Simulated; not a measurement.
Runs of the program on LuSb. It takes space group Fm-3m (No. 225, cubic). The conventional cell has a = 6.079 Å, b = 6.079 Å, c = 6.079 Å, α = 90.00°, β = 90.00°, γ = 90.00°. Lu (site symmetry m-3m) is surrounded by 6 Sb at 3.04 Å. Around Sb (site symmetry m-3m) lie 6 Lu at 3.04 Å. The cell is a database's computed one.

```csv
level,pressure (GPa),relaxed volume (Å³/atom)
PBEsol,0.0,(a)
revPBE+D4,0.0,27.51
PBEsol+D4,0.0,26.49
BLYP,0.0,29.78
```

Alike in all rows: task relaxation of cell and atoms; potentials or basis all-electron LAPW, scalar-relativistic; no spin polarisation; cell relaxed; k mesh 8 × 8 × 8; smearing fermi-dirac 0.05 eV; basis error allowed 0.001 eV/atom.

**Question.** Estimate the missing entries.

**Answer.** (a) 26.99.

Runs at the PBE level aren't shown here.

Run times: 4 timed runs behind this (inputs of 2 atoms) took 29 to 42 s of wall time each, on one thread of Arm Neoverse V1. The hosts were shared, so the times are rough. The program was a development build.
